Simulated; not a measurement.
# NbRu: what changed settings do

All trials start from this input:

```yaml
crystal:
  lattice:
    - [3.0, 0.0, 0.0]
    - [0.0, 3.0, 0.0]
    - [0.0, 0.0, 3.38]
  atoms:
    - { symbol: Nb, position: [0.0, 0.0, 0.0] }
    - { symbol: Ru, position: [0.5, 0.5, 0.5] }
basis:
  ecutwfc: 420
kpoints:
  mp_grid: { grid: [6, 6, 4] }
hamiltonian:
  xc: pbe
scf:
  occupations: { method: gaussian, width: 0.1 }
output:
  forces: true
  stress: true
  eigenvalues: true
```

Command:

```bash
dft run input.yaml --threads 1 --pin off --max-ram 1331MiB --backend cpu --events-out ev --progress --plain --runs-dir out
```

The run converges in 6 SCF iterations on 30 irreducible k-points: pressure 13.38 GPa, no gap.

These settings were drawn at random to show what each does; none of the numbers is a converged property of the crystal. Each trial's input is given as a difference from the reference's; energies are extrapolated to zero smearing where there is one, and pressure is positive in compression. Charged cells sit in a uniform background, and their pressures hang on that convention.

**Question.** Trial 1:

```diff
 hamiltonian:
-  xc: pbe
+  xc: pw92
 scf:
-  occupations: { method: gaussian, width: 0.1 }
+  occupations: { method: cold, width: 0.031 }
+  mixing: { preconditioner: local_kerker }
+  convergence: { dr2_threshold: "1e-4 eV" }
+  max_iter: 61
```

What does the program give?

**Answer.** The run converges in 5 SCF iterations on 30 irreducible k-points: pressure -0.01 GPa, no gap. It warns that the SCF threshold is loose for the forces; that the SCF threshold is loose for the stress.

**Question.** Trial 2:

```diff
 basis:
-  ecutwfc: 420
+  ecutwfc: 260
 kpoints:
-  mp_grid: { grid: [6, 6, 4] }
+  mp_grid: { grid: [2, 2, 2], shift: [0.5, 0.5, 0] }
 hamiltonian:
-  xc: pbe
+  xc: revpbe
 scf:
-  occupations: { method: gaussian, width: 0.1 }
+  occupations: { method: gaussian, width: 0.68 }
 output:
+  dos: { projected: true }
```

What does the program give?

**Answer.** The run converges in 7 SCF iterations on 2 irreducible k-points: pressure 22.71 GPa, no gap. It warns that the cutoff lies under the recommended one, 420 eV for these potentials.

**Question.** Trial 3:

```diff
 crystal:
+  symmetry: { tolerance: 0.001 }
 basis:
-  ecutwfc: 420
+  ecutwfc: "20 Ry"
 scf:
-  occupations: { method: gaussian, width: 0.1 }
+  occupations: { method: methfessel_paxton, width: 0.0052 }
+  n_extra_bands: 2
```

How does this run end?

**Answer.** The run converges in 6 SCF iterations on 30 irreducible k-points: energy 342 meV per atom above the reference, pressure 13.49 GPa, no gap. It warns that the cutoff lies under the recommended one, 420 eV for these potentials.

**Question.** Trial 4:

```diff
 basis:
-  ecutwfc: 420
+  ecutwfc: "41 Ry"
 scf:
-  occupations: { method: gaussian, width: 0.1 }
+  occupations: { method: fermi_dirac, width: 0.0043 }
```

How does this run end?

**Answer.** The run converges in 6 SCF iterations on 30 irreducible k-points: energy 1.01 meV per atom below the reference, pressure 13.34 GPa, no gap.

**Question.** Trial 5:

```diff
 scf:
+  max_iter: 15
+  convergence: { dr2_threshold: "1e-19 eV" }
 output:
-  forces: true
-  stress: true
+  forces: false
+  stress: false
```

What does the program give?

**Answer.** The run converges in 13 SCF iterations on 30 irreducible k-points: the reference's energy to 0.01 meV per atom, no gap.

**Question.** Trial 6:

```diff
 basis:
-  ecutwfc: 420
+  ecutwfc: "19 Ha"
 scf:
+  mixing: { preconditioner: kerker_dos, q_tf: 0.67 }
+  initial_density: { chi_scale: 0, normalization: atom }
+  max_iter: 66
```

What happens?

**Answer.** The run converges in 8 SCF iterations on 30 irreducible k-points: energy 1.57 meV per atom below the reference, pressure 13.36 GPa, no gap.

**Question.** Trial 7:

```diff
 hamiltonian:
+  dispersion: d3bjatm
```

What does the program give?

**Answer.** The run converges in 6 SCF iterations on 30 irreducible k-points: pressure 7.32 GPa, no gap.

**Question.** Trial 8:

```diff
-basis:
-  ecutwfc: 420
+basis: {}
 kpoints:
-  mp_grid: { grid: [6, 6, 4] }
+  mp_grid: { grid: [2, 2, 2] }
 hamiltonian:
+  pseudopotentials: { kind: nc }
 scf:
-  occupations: { method: gaussian, width: 0.1 }
+  occupations: { method: tetrahedron }
+  mixing: { beta: 0.055 }
+  max_iter: 81
```

What happens?

**Answer.** The run converges in 9 SCF iterations on 6 irreducible k-points: at 1143 eV, the cutoff that these potentials take when none is typed, pressure 12.33 GPa, no gap. It warns that the printed bands weren't solved further after the SCF; that forces and stress under tetrahedra may miss the energy's slope.

**Question.** Trial 9:

```diff
 basis:
-  ecutwfc: 420
+  ecutwfc: 300
+  ecutrho_ratio: 2
 kpoints:
-  mp_grid: { grid: [6, 6, 4] }
+  mp_grid: { kspacing: 0.47 }
 hamiltonian:
+  pseudopotentials: { kind: nc }
 scf:
-  occupations: { method: gaussian, width: 0.1 }
+  occupations: { method: fermi_dirac, width: 0.022 }
+  algorithm: density_mixing
+  max_iter: 70
```

How does this run end?

**Answer.** The run converges in 16 SCF iterations on 18 irreducible k-points: pressure 49.47 GPa (unreliable at so low a cutoff), no gap. It warns that the cutoff lies under the recommended one, 1143 eV for these potentials.

**Question.** Trial 10:

```diff
+total_charge: 0.25
 basis:
-  ecutwfc: 420
+  ecutwfc: 380
 kpoints:
+  band_path: { path: [VBM, CBM], npoints: 5 }
```

What does the program give?

**Answer.** The run converges in 7 SCF iterations on 30 irreducible k-points: pressure 18.63 GPa (with the neutralising background of the charged cell), no gap. It warns that the cutoff lies under the recommended one, 420 eV for these potentials.

**Question.** Trial 11:

```diff
 basis:
-  ecutwfc: 420
+  ecutwfc: 450
 kpoints:
-  mp_grid: { grid: [6, 6, 4] }
+  mp_grid: { grid: [2, 7, 2] }
 hamiltonian:
-  xc: pbe
+  xc: lda
 scf:
-  occupations: { method: gaussian, width: 0.1 }
+  occupations: { method: gaussian, width: 0.031 }
+  lower_state_search: standard
+  n_extra_bands: 3
```

How does this run end?

**Answer.** The run converges in 8 SCF iterations on 16 irreducible k-points: pressure -2.30 GPa, no gap. It warns that the mesh lowers the symmetry.

**Question.** Trial 12:

```diff
 kpoints:
-  mp_grid: { grid: [6, 6, 4] }
+  mp_grid: { grid: [1, 7, 4] }
 hamiltonian:
+  dispersion: rvv10
 scf:
-  occupations: { method: gaussian, width: 0.1 }
+  occupations: { method: cold, width: 0.0013 }
+  max_iter: 100
```

How does this run end?

**Answer.** The program refuses the input:

```text
Error: inconsistent input (hamiltonian.dispersion, hamiltonian.xc): `dispersion: rvv10` has no transferable b for PBE exchange — Sabatini et al. (2013) fitted b=6.3 to rPW86, and the PBE refits of Peng & Perdew (2017) are task-dependent (b=6.6 S22 / b=10.0 layered). Use `xc: {exchange: rpw86 …
```

Next try, with these keys changed back:

```diff
 hamiltonian:
-  dispersion: rvv10
```

The run converges in 23 SCF iterations on 12 irreducible k-points: energy 24.9 meV per atom below the reference, pressure 17.14 GPa, no gap. It warns that the mesh lowers the symmetry.

Wall-clock times with 2 atoms in the input, where recorded: revPBE single point, 3.5 s; PBE+D3(BJ)+ATM single point, 3.8 s; LDA single point (2 runs), 3.5 to 4.8 s each; PBE single point (9 runs), 2.2 to 17 s each. They ran on one thread (processor not recorded). Each time covers all that its run computed. The program was a development build.
